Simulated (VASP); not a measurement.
# As (Pm-3m) in VASP: further runs

Aim: see how the results for As move with the level of theory and the settings. Levels: PBE0+D3(BJ), vdW-DF2, r2SCAN. Tasks: electric field gradients, density of states, phonons.

Everything below comes from runs of VASP 6.6.1. Logs are shortened: lines on timing, memory, paths and dates and some standing lists are left out, and cuts for length are marked.

## Step 1: The crystal as given

Symmetry: Pm-3m, No. 221, cubic system. Conventional cell: a = 2.704 Å, b = 2.704 Å, c = 2.704 Å, α = 90.00°, β = 90.00°, γ = 90.00°. As (site symmetry m-3m) is surrounded by 6 As at 2.70 Å.

This isn't the form of As at room conditions, which is rhombohedral.

## Step 2: Electric field gradients, PBE0+D3(BJ) (cell strained at random at fixed volume)

POSCAR

```
As
1.0
    2.6586730000      0.0045220000     -0.0002140000
    0.0045220000      2.7119330000      0.0298090000
   -0.0002140000      0.0298090000      2.7414230000
As
1
Direct
    0.5000000000      0.5000000000      0.5000000000
```

INCAR.step1

```
  ALGO = Normal
  EDIFF = 1E-5
  ENCUT = 500
  GGA = PE
  ISIF = 2
  ISMEAR = -5
  LASPH = T
  LCHARG = F
  LREAL = F
  LWAVE = T
  NELM = 80
  PREC = Accurate
  SIGMA = 0.05
```

INCAR.step2

```
  AEXX = 0.25
  ALGO = Normal
  EDIFF = 1E-8
  ENCUT = 500
  GGA = PE
  ISIF = 2
  ISMEAR = -5
  ISTART = 1
  IVDW = 12
  LASPH = T
  LCHARG = F
  LEFG = T
  LHFCALC = T
  LREAL = F
  LWAVE = F
  NELM = 80
  PREC = Accurate
  PRECFOCK = Fast
  SIGMA = 0.05
```

KPOINTS

```
k-points
0
Gamma
  5 5 5
```

Potentials or basis: VASP PAW PBE potentials, release 64 (As).

The run is started by

```
$ cat potpaw_PBE.64/As/POTCAR > POTCAR
$ cp INCAR.step1 INCAR
$ mpirun -np 1 vasp_std > vasp.out
$ cp INCAR.step2 INCAR
$ mpirun -np 1 vasp_std > vasp.out
```

OUTCAR:

```text
AEXX = 0.25
   EDIFF = 1E-8
   ENCUT = 500
   GGA = PE
   ISIF = 2
   ISMEAR = -5
   ISTART = 1
   IVDW = 12
   LASPH = T
   LHFCALC = T
   LREAL = F
   NELM = 80
   PREC = Accurate
   PRECFOCK = Fast
 IVDW          = 12

 ion  position               nearest neighbor table
   1  0.500  0.500  0.500-

  LATTYP: Found a triclinic cell.
 ALAT       =     4.6546563066
 B/A-ratio  =     0.5889983895
 C/A-ratio  =     0.5711865021
 COS(alpha) =     0.0001400502
 COS(beta)  =     0.5732309353
 COS(gamma) =     0.5763398539

  Lattice vectors:

 A1 = (  -2.6634090000,  -2.6866460000,   2.7118280000)
 A2 = (  -0.0002140000,   0.0298090000,   2.7414230000)
 A3 = (  -2.6586730000,  -0.0045220000,   0.0002140000)

Analysis of symmetry for initial positions (statically):
=====================================================================
 Subroutine PRICEL returns:
 Original cell was already a primitive cell.

 Routine SETGRP: Setting up the symmetry group for a
 triclinic supercell.

 Subroutine GETGRP returns: Found  2 space group operations
 (whereof  2 operations were pure point group operations)
 out of a pool of  2 trial point group operations.

The static configuration has the point symmetry S_2 .

Analysis of symmetry for dynamics (positions and initial velocities):
=====================================================================
 Subroutine PRICEL returns:
 Original cell was already a primitive cell.

 Routine SETGRP: Setting up the symmetry group for a
 triclinic supercell.

 Subroutine GETGRP returns: Found  2 space group operations
 (whereof  2 operations were pure point group operations)
 out of a pool of  2 trial point group operations.

The dynamic configuration has the point symmetry S_2 .

 Subroutine INISYM returns: Found  2 space group operations
 (whereof  2 operations are pure point group operations),
 and found     1 'primitive' translations

----------------------------------------------------------------------------------------

                                     Primitive cell

  volume of cell :      19.7636

  direct lattice vectors                    reciprocal lattice vectors
     2.658673000  0.004522000 -0.000214000     0.376128559 -0.000627572  0.000036185
     0.004522000  2.711933000  0.029809000    -0.000627572  0.368785797 -0.004010060
    -0.000214000  0.029809000  2.741423000     0.000036185 -0.004010060  0.364817667

  length of vectors
     2.658676854  2.712100592  2.741585068     0.376129085  0.368808133  0.364839708

  position of ions in fractional coordinates (direct lattice)
     0.500000000  0.500000000  0.500000000

  ion indices of the primitive-cell ions
   primitive index   ion index
                 1           1

----------------------------------------------------------------------------------------

 KPOINTS: k-points

Automatic generation of k-mesh.
 Grid dimensions read from file:
 generate k-points for:    5    5    5

 Generating k-lattice:

  Cartesian coordinates                     Fractional coordinates (reciprocal lattice)
     0.075225712 -0.000125514  0.000007237     0.200000000  0.000000000 -0.000000000
    -0.000125514  0.073757159 -0.000802012     0.000000000  0.200000000  0.000000000
     0.000007237 -0.000802012  0.072963533     0.000000000  0.000000000  0.200000000

  Length of vectors
     0.075225817  0.073761627  0.072967942

  Shift w.r.t. Gamma in fractional coordinates (k-lattice)
     0.000000000  0.000000000  0.000000000

 TETIRR: Found    372 inequivalent tetrahedra from      750

 Subroutine IBZKPT returns following result:
 ===========================================

 Found     63 irreducible k-points:

 Following reciprocal coordinates:
            Coordinates               Weight
  0.000000  0.000000  0.000000      1.000000
  0.200000  0.000000 -0.000000      2.000000
  0.400000  0.000000 -0.000000      2.000000
  0.000000  0.200000  0.000000      2.000000
  0.200000  0.200000  0.000000      2.000000
  0.400000  0.200000  0.000000      2.000000
[... 16 lines left out ...]
 -0.200000  0.200000  0.200000      2.000000
  0.000000  0.400000  0.200000      2.000000
 [... further k-points ...]
   k-points           NKPTS =     63   k-points in BZ     NKDIM =    125   number of bands    NBANDS=      6
   number of dos      NEDOS =    301   number of ions     NIONS =      1
   total plane-waves  NPLWV =   8000
   dimension x,y,z NGX =    20 NGY =   20 NGZ =   20
   dimension x,y,z NGXF=    40 NGYF=   40 NGZF=   40
   ions per type =               1
   NGX,Y,Z   is equivalent  to a cutoff of  12.51, 12.26, 12.13 a.u.
   NGXF,Y,Z  is equivalent  to a cutoff of  25.01, 24.52, 24.26 a.u.
 SYSTEM =  unknown system
   PREC   = accura    normal or accurate (medium, high low for compatibility)
   ISTART =      1    job   : 0-new  1-cont  2-samecut
   ICHARG =      0    charge: 1-file 2-atom 10-const
   ISPIN  =      1    spin polarized calculation?
   LNONCOLLINEAR =      F non collinear calculations
   LSORBIT =      F    spin-orbit coupling
   LASPH  =      T    aspherical Exc in radial PAW
   ENCUT  =  500.0 eV  36.75 Ry    6.06 a.u.   4.85  4.94  5.00*2*pi/ulx,y,z
   NELM   =     80;   NELMIN=  2; NELMDL=  0     # of ELM steps
   EDIFF  = 0.1E-07   stopping-criterion for ELM
   LREAL  =      F    real-space projection
   EDIFFG = 0.1E-06   stopping-criterion for IOM
   NSW    =      0    number of steps for IOM
   IBRION =     -1    ionic relax: 0-MD 1-quasi-New 2-CG
   NFREE  =      0    steps in history (QN), initial steepest desc. (CG)
   ISIF   =      2    stress and relaxation
   ISYM   =      3    0-nonsym 1-usesym 2-fastsym
   POTIM  = 0.5000    time-step for ionic-motion
   TEBEG  =    0.0;   TEEND  =   0.0 temperature during run
   PSTRESS=    0.0 pullay stress
   NELECT =       5.0000    total number of electrons
   NUPDOWN=      -1.0000    fix difference up-down
   EMIN   =  10.00;   EMAX   =-10.00  energy-range for DOS
   EFERMI =   0.00;   METHOD = LEGACY
   ISMEAR =    -5;   SIGMA  =   0.05  broadening in eV -4-tet -1-fermi 0-gaus
   EFERMI_NEDOS =   21; number of points for ismear=-14 and -15
   IALGO  =     38    algorithm
   IMIX   =      1    mixing-type and parameters
     AMIX     =   0.40;   BMIX     =  1.00
     AMIX_MAG =   1.60;   BMIX_MAG =  1.00
  volume/ion in A,a.u.               =      19.76       133.37
  Fermi-wavevector in a.u.,A,eV,Ry     =   1.035403  1.956627 14.586241  1.072058
  Thomas-Fermi vector in A             =   2.169744
   LORBIT       =      0    0 simple, 1 ext, 2 COOP (PROOUT), +10 PAW based schemes
   GGA     = PE    functional components
   LHFCALC =     T    Hartree Fock is set to
   PRECFOCK=fast      Normal, Fast or Accurate (Low or Medium for compatibility)
   ENCUT4O =  -1.0   cutoff for four orbital integrals eV
   NKREDX  =     1    reduce k-point grid by
   NKREDY  =     1    reduce k-point grid by
   NKREDZ  =     1    reduce k-point grid by
   AEXX    =    0.2500 exact exchange contribution
   HFSCREEN=    0.0000 screening length (either q_TF or 0.3 A-1)
   HFSCREENC=   0.0000 screening length for correlation (either q_TF or 0.3 A-1)
   ENCUTFOCK=  -1.0 apply spherical cutoff to Coloumb kernel
   IVDW    =    12    specifies the selected vdW correction
   LEPSILON=     F    determine dielectric tensor
   LRPA    =     F    only Hartree local field effects (RPA)
 non-spin polarized calculation
 Fermi weights with tetrahedron method with Bloechl corrections
  energy-cutoff  :      500.00
  volume of cell :       19.76
 maximum number of plane-waves:       513
  NGX = 12; NGY = 12; NGZ = 12

 number of electron       5.0000000 magnetization

 Free energy of the ion-electron system (eV)
  ---------------------------------------------------
  ext. energy  EPLUGINS =         0.00000000
  ---------------------------------------------------
  free energy    TOTEN  =        -5.83882507 eV

  energy without entropy =       -5.83882507  energy(sigma->0) =       -5.83882507

 E-fermi :   6.1469     XC(G=0):  -8.2555

 val. band max:        5.4726722702   @ k =   0.2000   0.2000   0.2000
 cond. band min:       5.0208842843   @ k =   0.4000  -0.4000   0.4000
 fundamental gap:     -0.4517879860
 Fermi energy:         6.1469493053

 k-point     1 :       0.0000    0.0000    0.0000
  band No.  band energies     occupation
      1     -11.3892      2.00000
      2      10.4934     -0.50116
      3      10.7846     -0.00915
      4      11.5935      0.00000
      5      14.9246      0.00000
      6      15.3379      0.00000

 k-point     2 :       0.2000    0.0000   -0.0000
  band No.  band energies     occupation
      1     -10.5370      2.00000
      2       4.8600      1.91215
      3      11.0984     -0.05019
      4      11.5339      0.00000
      5      15.6970      0.00000
      6      17.1735      0.00000

 k-point     3 :       0.4000    0.0000   -0.0000
  band No.  band energies     occupation
      1      -8.2806      2.00000
      2      -1.2948      2.00000
      3      12.7771      0.00000
      4      13.2124      0.00000
      5      17.5790      0.00000
      6      19.5838      0.00000

 k-point     4 :       0.0000    0.2000    0.0000
  band No.  band energies     occupation
      1     -10.5949      2.00000
      2       4.3100      1.95727
      3      11.0728     -0.10807
      4      12.2896      0.00000
      5      15.7749      0.00000
      6      17.7275      0.00000

 k-point     5 :       0.2000    0.2000    0.0000
  band No.  band energies     occupation
      1      -9.7461      2.00000
      2       4.9308      1.93701
      3       6.3992      0.38911
      4      11.7684      0.00000
      5      16.9392      0.00000
      6      20.5734      0.00000
[... 136 lines left out ...]
 k-point    21 :       0.4000    0.2000    0.2000
  band No.  band energies     occupation
      1      -6.7327      2.00000
      2       0.1562      2.00000
      3       7.7623      0.50065
      4       9.2350     -0.02573
      5      15.9111      0.00000
      6      17.0335      0.00000

 k-point    22 :      -0.4000    0.2000    0.2000
  band No.  band energies     occupation
      1      -6.7215      2.00000
      2       0.1481      2.00000
      3       7.8242      0.30746
      4       9.2135     -0.00184
      5      15.9350      0.00000
      6      17.0666      0.00000

 k-point    23 :      -0.2000    0.2000    0.2000
  band No.  band energies     occupation
      1      -8.9997      2.00000
      2       5.4226      2.00000
      3       6.1880      0.45165
      4       7.6734      0.00000
      5      19.7994      0.00000
      6      21.4647      0.00000

 k-point    24 :       0.0000    0.4000    0.2000
  band No.  band energies     occupation
      1      -7.8146      2.00000
      2      -0.6042      2.00000
      3       7.2873      0.47194
      4      14.3525      0.00000
      5      15.1415      0.00000
      6      20.0893      0.00000

 [... further k-points ...]

------------------------ aborting loop because EDIFF is reached ----------------------------------------

 Edisp (eV)   -0.48958

 E8    (eV) :    -0.2513

  FORCE on cell =-STRESS in cart. coord.  units (eV):
  Direction    XX          YY          ZZ          XY          YZ          ZX
  --------------------------------------------------------------------------------------
  -------------------------------------------------------------------------------------
  Total      -1.46798    -0.91719    -0.38136    -0.06242    -0.23019    -0.05244
  in kB    -119.00459   -74.35385   -30.91591    -5.06044   -18.66062    -4.25082
  external pressure =      -74.76 kB  Pullay stress =        0.00 kB

 VOLUME and BASIS-vectors are now :
 -----------------------------------------------------------------------------
  energy-cutoff  :      500.00
  volume of cell :       19.76
      direct lattice vectors                 reciprocal lattice vectors
     2.658673000  0.004522000 -0.000214000     0.376128559 -0.000627572  0.000036185
     0.004522000  2.711933000  0.029809000    -0.000627572  0.368785797 -0.004010060
    -0.000214000  0.029809000  2.741423000     0.000036185 -0.004010060  0.364817667

 POSITION                                       TOTAL-FORCE (eV/Angst)
 -----------------------------------------------------------------------------------
      1.33149      1.37313      1.38551        -0.000000      0.000000      0.000000
 -----------------------------------------------------------------------------------
    total drift:                                0.000000      0.000000      0.000000

  FREE ENERGIE OF THE ION-ELECTRON SYSTEM (eV)
  ---------------------------------------------------
  free  energy   TOTEN  =        -6.3284068615 eV

  energy  without entropy=       -6.3284068615  energy(sigma->0) =       -6.32840686

 Electric field gradients (V/A^2)
---------------------------------------------------------------------
 ion       V_xx      V_yy      V_zz      V_xy      V_xz      V_yz
---------------------------------------------------------------------
   1      63.642    -3.062   -60.579    -5.792    -8.218    -1.189
---------------------------------------------------------------------

 Electric field gradients after diagonalization (V/A^2)
 (convention: |V_zz| > |V_xx| > |V_yy|)
----------------------------------------------------------------------
 ion       V_xx      V_yy      V_zz     asymmetry (V_yy - V_xx)/ V_zz
----------------------------------------------------------------------
   1     -61.163    -3.500    64.663       0.892
----------------------------------------------------------------------

           NMR quadrupolar parameters

 Cq : quadrupolar parameter    Cq=e*Q*V_zz/h
 eta: asymmetry parameters     (V_yy - V_xx)/ V_zz
 Q  : nuclear electric quadrupole moment in mb (millibarn)
----------------------------------------------------------------------
 ion       Cq(MHz)       eta       Q (mb)
----------------------------------------------------------------------
   1       0.156       0.892       1.000
----------------------------------------------------------------------
```

Wall time 94 s (1 thread of Intel Xeon 6975P-C (Granite Rapids), shared host); peak memory 0.14 GiB.

What came out:

```yaml
Free_energy: -6.3284 eV
Pressure: -7.5 GPa
Band_gap_on_the_k_mesh: none (metal or under the smearing width)
Dispersion_energy_per_atom: -0.490 eV
```

Levels at points of the mesh, in eV from the Fermi level:
```tsv
k point	band 1	band 2	band 3	band 4	band 5	band 6
(0.00, 0.00, 0.00)	-17.54	4.35	4.64	5.45	8.78	9.19
```

Electric field gradients, principal values (V/Å²):
```csv
atom,Vxx,Vyy,Vzz
1 As,-3.500,-61.163,64.663
```

Caveat: the k mesh is coarse (spacing up to 0.47 Å⁻¹), so the values aren't converged, least of all with exact exchange; the PAW data sets were made with another functional, which shifts forces and pressure a little; pairwise dispersion overbinds metals, which lowers pressure and volume; tetrahedron occupations give inexact forces and stress in metals.

## Step 3: Density of states, vdW-DF2

run.py

```python
from ase.calculators.vasp import Vasp
from ase.dft.dos import DOS
from ase.io import read

atoms = read('As.cif')
calc = Vasp(
    directory='calc',
    xc='vdw-df2',
    pp='PBE',
    setups='materialsproject',
    prec='Accurate',
    encut=520,
    ediff=1e-06,
    ismear=2,
    sigma=0.02,
    lreal=False,
    lasph=True,
    nelm=60,
    algo='Fast',
    isif=2,
    lwave=False,
    lcharg=False,
    lorbit=11,
    kpts=[2, 2, 2],
    gamma=False,
    nbands=8,
)
atoms.calc = calc

print('energy (eV):', atoms.get_potential_energy())
print('free energy (eV):', atoms.get_potential_energy(force_consistent=True))
print('forces (eV/A):')
print(atoms.get_forces())
print('stress (eV/A^3, Voigt):', atoms.get_stress())
print('Fermi level (eV):', calc.get_fermi_level())
dos = DOS(calc, width=0.2, window=(-10, 10), npts=301)
print('E - E_F (eV), DOS (1/eV)')
for e, g in zip(dos.get_energies(), dos.get_dos()):
    print(f'{e:8.3f} {g:10.4f}')
```

As.cif

```cif
data_As
_cell_length_a 2.70368174
_cell_length_b 2.70368174
_cell_length_c 2.70368174
_cell_angle_alpha 90.00000000
_cell_angle_beta 90.00000000
_cell_angle_gamma 90.00000000
_space_group_name_H-M_alt 'P1'
_space_group_name_Hall 'P 1'
_space_group_IT_number 1
loop_
_space_group_symop_operation_xyz
'x,y,z'
loop_
_atom_site_label
_atom_site_type_symbol
_atom_site_symmetry_multiplicity
_atom_site_Wyckoff_symbol
_atom_site_fract_x
_atom_site_fract_y
_atom_site_fract_z
_atom_site_occupancy
As1 As 1 a 0.5000000000 0.5000000000 0.5000000000 1
```

Potentials or basis: VASP PAW PBE potentials, release 64 (As).

The run is started by

```
$ python run.py
```

Wall time 7 s (1 thread of Intel Xeon 6975P-C (Granite Rapids), shared host); peak memory 0.22 GiB.

These settings aren't checked as converged (typed here: shifted = yes; ISMEAR = 2; SIGMA = 0.02; k = 2 × 2 × 2): the numbers below hold their error.

Results:

```yaml
Free_energy: 3.2886 eV
Pressure: 31.2 GPa
Valence_electrons_inside_the_program's_atomic_spheres: As 2.75
```

Caveat: the k mesh is coarse (spacing up to 1.16 Å⁻¹), so the values aren't converged; the pressure on the cell as given is tens of GPa; the PAW data sets were made with another functional, which shifts forces and pressure a little.

[end of part 1 of 2]
